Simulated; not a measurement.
# AgI: response to strain, part 2 of 2

Aim: deform AgI (zz strain of -1 %) and compute stress, forces and field gradients with LAPW, PAW and all-electron datasets made for the crystal.

DFT PBE; a database cell (COD). «Crystal datasets» are all-electron PAW datasets made for this crystal.

### 5 All-electron PAW on datasets made for the crystal

input.yaml reads:

```yaml
crystal:
  lattice:
    - [4.5800015808, 0.0, 0.0]
    - [-2.2900007904, 3.9663977183, 0.0]
    - [0.0, 0.0, 7.4349]
  atoms:
    - { symbol: Ag, position: [0.3333333333, 0.6666666667, 0.0] }
    - { symbol: Ag, position: [0.6666666667, 0.3333333333, 0.5] }
    - { symbol: I, position: [0.3333333333, 0.6666666667, 0.375] }
    - { symbol: I, position: [0.6666666667, 0.3333333333, 0.875] }
kpoints:
  mp_grid: { grid: [8, 8, 4] }
scf:
  occupations: { method: fermi_dirac, width: 0.01 }
hamiltonian:
  xc: pbe
  pseudopotentials: { kind: all_electron, datasets: crystal }
output:
  forces: true
  stress: true
  eigenvalues: true
  efg: { contact_densities: true }
```

Started as:

```
$ dft run input.yaml --threads 1 --pin off --max-ram 4096MiB --backend cpu --events-out ev --progress --plain --runs-dir out
```

Standard output:

```text
hamiltonian.pseudopotentials.datasets: crystal makes datasets for this crystal and solves the spheres of its atoms anew in each pass: cutoff 240.0 eV, the density's 960.0 eV; for an error of 0.50 meV an atom under PBE, 2.0 meV for the cell; an energy difference from a run of another recipe may be off by several times the error for the cell, under r2SCAN by more, where some 0.1 meV an atom stays at smaller errors; Ag in spheres of 1.376 Å, 11 of its electrons in bands, 8 on its site; I in spheres of 1.376 Å, 7 of its electrons in bands, 10 on its site; only band paths and densities of states list, in semicore columns, the levels of the semicore shells that are solved separately: 4s of Ag, 4p of Ag, 4d of I
Ag, I: output.efg is read without spin–orbit coupling, which moves field gradients at and beside such atoms by some per cent and up to a factor of two; PAW files take it under magnetization.noncollinear and magnetization.spin_orbit
Engine: dft
Pseudopotentials: kind: all_electron
Pseudopotential: Ag, paw, valence charge 19, recommended cutoff 240 eV (normal), Koelling and Harmon's equation, gaussian nucleus
Pseudopotential: I, paw, valence charge 17, recommended cutoff 240 eV (normal), Koelling and Harmon's equation, gaussian nucleus
Functional definition: PBE
  parameter kappa = 0.804
  parameter beta = 0.06672455060314922
  exchange = pbe_x(kappa = kappa, mu = beta*pi^2/3)
  correlation = pbe_c(beta = beta)
Crystal: 4 atoms, lattice volume = 135.063 Å³
Basis set: ecut = 240 eV, 1105 PW (Γ), exchange–correlation on 48×48×80 points (8 copies of the dense FFT grid, shifted against one another)
Bands: 22, of which v1, the nominal top of the filled ones, is band 18 counted from 1 (17 counted from 0)
Symmetry: 12 space group operations
Space group: P63mc (ITA 186), of the structure as read, at distance tolerance 5.1e-5 Å
k-points: 30 of 256 (time reversal used)
Non-local potential: Ag, projectors of the file, l = 0: 1, l = 1: 1, l = 2: 2
Non-local potential: I, projectors of the file, l = 0: 1, l = 1: 1
PAW form: soft (Blöchl's): semilocal exchange-correlation on the pseudo side does not see the compensation charge
PAW one-centre angular grid: Ag, 590 points (default); XC on its mesh's 1875 points in the sphere
PAW one-centre angular grid: I, 110 points (default); XC on its mesh's 1859 points in the sphere
Initial density: superposition of atomic densities (neutral atoms: chi_scale 0, normalization atom)
Initial wavefunctions: pseudopotential atomic-orbital guess
Functional: x = pbe(κ = 0.804, μ = 0.2195149727645171), c = pbe(β = 0.06672455060314922)
iter 1 solved again at ethr=2.46e-3 eV; its pass at ethr=1.00e-1 eV (dr2=8.84e-1 eV) is discarded
SCF iter   1: F=—  HF=-676597.581967 eV  |F-HF|=—  |Δ(HF+E_count)|=         —  Δρ=1.96e-2  dr2=7.35e-1  ethr=2.46e-3  ⟨swp⟩=5.4  Hψ=3819  notcnv=0
preconditioner: auto → Resta (q_TF=auto, 2.189 Å⁻¹)  ε∞=6.6  [insulator: Δε(μ)=1.203 eV  Ē_g=8.093 eV  σ=0.010 eV  W_gap=1.00  n_scr=22 (ndim 8)  ℏωp=19.2 eV  f_vac=0.042  D(μ)=0.00/eV (n_scr^D=0)  ε∞_Penn≈6.6]
SCF iter   2: F=—  HF=-676597.400050 eV  |F-HF|=—  |Δ(HF+E_count)|=   1.82e-1  Δρ=7.24e-3  dr2=9.33e-2  ethr=2.04e-3  ⟨swp⟩=3.0  Hψ=1425  notcnv=0
SCF iter   3: F=—  HF=-676597.379484 eV  |F-HF|=—  |Δ(HF+E_count)|=   2.06e-2  Δρ=3.17e-3  dr2=1.49e-2  ethr=2.59e-4  ⟨swp⟩=3.5  Hψ=1797  notcnv=0  defer=7
SCF iter   4: F=—  HF=-676597.383476 eV  |F-HF|=—  |Δ(HF+E_count)|=   3.99e-3  Δρ=1.70e-3  dr2=3.83e-3  ethr=4.14e-5  ⟨swp⟩=3.6  Hψ=1935  notcnv=0  defer=8
SCF iter   5: F=—  HF=-676597.384497 eV  |F-HF|=—  |Δ(HF+E_count)|=   1.02e-3  Δρ=8.27e-4  dr2=1.10e-3  ethr=1.06e-5  ⟨swp⟩=2.4  Hψ=1533  notcnv=0  defer=5
iter 6 solved again at ethr=1.96e-7 eV; its pass at ethr=3.04e-6 eV (dr2=7.06e-5 eV) is discarded
SCF iter   6: F=—  HF=-676597.384822 eV  |F-HF|=—  |Δ(HF+E_count)|=   3.25e-4  Δρ=1.88e-4  dr2=7.11e-5  ethr=1.96e-7  ⟨swp⟩=2.8  Hψ=2861  notcnv=0  defer=1
SCF iter   7: F=—  HF=-676597.384892 eV  |F-HF|=—  |Δ(HF+E_count)|=   7.01e-5  Δρ=1.34e-4  dr2=2.82e-5  ethr=1.96e-7  ⟨swp⟩=3.0  Hψ=1341  notcnv=0  defer=1
SCF iter   8: F=—  HF=-676597.384931 eV  |F-HF|=—  |Δ(HF+E_count)|=   3.91e-5  Δρ=1.74e-5  dr2=6.96e-7  ethr=7.84e-8  ⟨swp⟩=3.1  Hψ=1618  notcnv=0  defer=2
SCF iter   9: F=—  HF=-676597.384933 eV  |F-HF|=—  |Δ(HF+E_count)|=   2.40e-6  Δρ=9.70e-6  dr2=2.08e-7  ethr=1.93e-9  ⟨swp⟩=3.0  Hψ=1660  notcnv=0
SCF iter  10: F=-676597.384934 eV  HF=-676597.384934 eV  |F-HF|=1.01e-8  |Δ(HF+E_count)|=   3.78e-7  Δρ=1.72e-6  dr2=6.05e-9  ethr=5.78e-10  ⟨swp⟩=3.0  Hψ=1684  notcnv=0
SCF 1 converged in 10 iterations: F = -676597.384935 eV  dr2 = 6.05e-9
  Residual-converged pass: ⟨swp⟩=3.3  Hψ=1697  notcnv=0  max |occ|·‖R‖ = 6.5e-6 eV (tolerance 6.7e-6 eV)  dr2=6.01e-9  dr2_onsite=2.74e-9  max |Δocc| = 0.0e0
SCF converged after 10 iterations
Free energy (F): -676597.384935 eV
Harris-Foulkes:  -676597.384935 eV  (|F-HF|=1.01e-8)
Internal energy: -676597.384935 eV  (E = F + TS)
E sigma→0 (E₀):  -676597.384935 eV
Past the cutoff: the bands carry plane waves up to 1.75 times it, of which those up to 1.5 times it add -0.000319 eV an atom, each by itself; the spheres take 0.000408 eV an atom off the energy for waves past 1.75 times it
By the cutoff:   a pressure is off by up to 0.007 GPa (1.2 times the spheres' own share and the shells' term, over an atom's volume, and 0.004 GPa: a bound that held against runs at twice the plane waves)
Past the cutoffs: a stress includes 0.0016 GPa for waves and charges beyond them, in addition to the slope of what the spheres take
In the spheres:  the bands' charges fall short by 5.6e-7 e at most (sound up to 1e-3), those of shells solved beside the bands by 1.8e-7 e (sound up to 5e-4)
Fermi energy:    9.026906 eV
--- Per-component energies (eV) ---
  The terms above E_closure are by the made datasets' own strengths, without shells solved beside the bands.
--- Forces (eV/Å), atoms counted from 1 ---
  atom   1  Ag     0.00000000     0.00000000    -0.03607843
  atom   2  Ag     0.00000000    -0.00000000    -0.03607843
  atom   3  I      0.00000000    -0.00000000     0.03608631
  atom   4  I      0.00000000     0.00000000     0.03608631
  max |Σ_I F_I| component: 1.58e-5 eV/Å
--- Stress (GPa, compression-positive) ---
        2.260939      -0.000000       0.000000
        0.000000       2.260939      -0.000000
        0.000000      -0.000000       2.705417
  P = ⅓ Tr σ = 2.4091 GPa (24.091 kbar)
  It holds what live shells' own plane waves past their cutoff add
--- PAW observables at the nuclei: V_zz in 10²¹ V/m², potentials from the cell's mean, atoms counted from 1 ---
  atom   1  Ag V_zz =    -0.250066   η = 0.0000   by run symmetry: allowed
            electrostatic potential = -7474.006945 V   contact ρ = 948380.170845 e/Å³
  atom   2  Ag V_zz =    -0.250066   η = 0.0000   by run symmetry: allowed
            electrostatic potential = -7474.006945 V   contact ρ = 948380.170845 e/Å³
  atom   3  I  V_zz =    +0.207275   η = 0.0000   by run symmetry: allowed
            electrostatic potential = -8887.657149 V   contact ρ = 1603734.736588 e/Å³
  atom   4  I  V_zz =    +0.207275   η = 0.0000   by run symmetry: allowed
            electrostatic potential = -8887.657149 V   contact ρ = 1603734.736588 e/Å³
--- Band table (eV; the first three rows and the last of 30) ---
  k-point 0: bands = ["-4.5524", "-4.2406", "4.0488", "4.0600", "4.0600", "4.1032", "4.2060", "4.2060", "5.1595", "5.1595", "5.2587", "5.2587", "5.3624", "7.5851", "7.5851", "8.2813", "8.3344", "8.3344", "9.7124", "10.9383"]
  k-point 1: bands = ["-4.5086", "-4.2882", "4.0087", "4.0110", "4.0761", "4.0761", "4.1785", "4.1785", "5.1783", "5.1783", "5.2493", "5.2493", "5.7610", "7.6189", "7.6889", "7.6889", "8.2180", "8.2180", "10.3833", "10.9981"]
  k-point 2: bands = ["-4.4003", "-4.4003", "3.9572", "3.9572", "4.1217", "4.1217", "4.1217", "4.1217", "5.2183", "5.2183", "5.2183", "5.2183", "6.6260", "6.6260", "7.9472", "7.9472", "7.9472", "7.9472", "11.0005", "11.0005"]
  k-point 29: bands = ["-4.1763", "-4.1763", "3.9862", "3.9862", "4.2460", "4.2460", "4.4627", "4.4627", "5.1725", "5.1725", "5.3978", "5.3978", "5.5263", "5.5263", "6.4338", "6.4338", "7.1887", "7.1887", "12.2403", "12.2403"]
```

It took 25 s on 1 thread of Arm Neoverse V1, shared host; peak memory 0.64 GiB.

This run gives: pressure 2.41 GPa; gap on the k mesh 1.38 eV; largest force 0.036 eV/Å; Vzz Ag1 -0.25 (η = 0.00), I3 0.21 (η = 0.00) (10²¹ V/m²).

### 6 Side by side

Stress (GPa, compression positive):

```csv
method,xx,yy,zz,yz,xz,xy
LAPW,2.26,2.26,2.71,0.00,0.00,0.00
PAW,2.25,2.25,2.69,0.00,0.00,0.00
crystal datasets,2.26,2.26,2.71,0.00,0.00,0.00
```

Forces (eV/Å):

```csv
atom,LAPW x,LAPW y,LAPW z,PAW x,PAW y,PAW z,crystal datasets x,crystal datasets y,crystal datasets z
Ag1,0.000,0.000,-0.036,0.000,0.000,-0.036,0.000,0.000,-0.036
Ag2,0.000,0.000,-0.036,0.000,0.000,-0.036,0.000,0.000,-0.036
I3,0.000,0.000,0.036,0.000,0.000,0.036,0.000,0.000,0.036
I4,0.000,0.000,0.036,0.000,0.000,0.036,0.000,0.000,0.036
```

| method | pressure (GPa) | gap on the k mesh (eV) | largest force (eV/Å) | Vzz Ag1 (10²¹ V/m²) | Vzz I3 (10²¹ V/m²) | SCF cycles, all passes |
| --- | --- | --- | --- | --- | --- | --- |
| LAPW | 2.41 | 1.38 | 0.036 | – | – | 9 |
| PAW | 2.40 | 1.38 | 0.036 | -0.25 | 0.22 | 7 |
| crystal datasets | 2.41 | 1.38 | 0.036 | -0.25 | 0.21 | 10 |

### 7 Summary of results

This closing draws on all 2 parts.

| quantity | value |
| --- | --- |
| pressure | LAPW 2.41, PAW 2.40, crystal datasets 2.41 GPa |
| largest shear or deviatoric stress (LAPW) | 0.30 GPa |

In words: The largest part of the stress beyond the pressure is 0.30 GPa in size, in the zz component; the atoms are carried along and not relaxed. No run of the undeformed cell stands beside it, so the pressure holds what the given cell had before the change. PAW: stress within 0.01 GPa of LAPW, forces within 1 meV/Å. Crystal datasets: stress within 0.01 GPa of LAPW, forces within 1 meV/Å. Spin-orbit coupling is left out, though the cell holds I; in elements this heavy it can shift bands and gaps by tenths of an eV.

The gaps are Kohn-Sham values of a semilocal functional, not quasiparticle or optical gaps. Such gaps usually fall short of the measured ones; spin-orbit coupling, left out here, narrows gaps with I, so the two errors partly cancel.
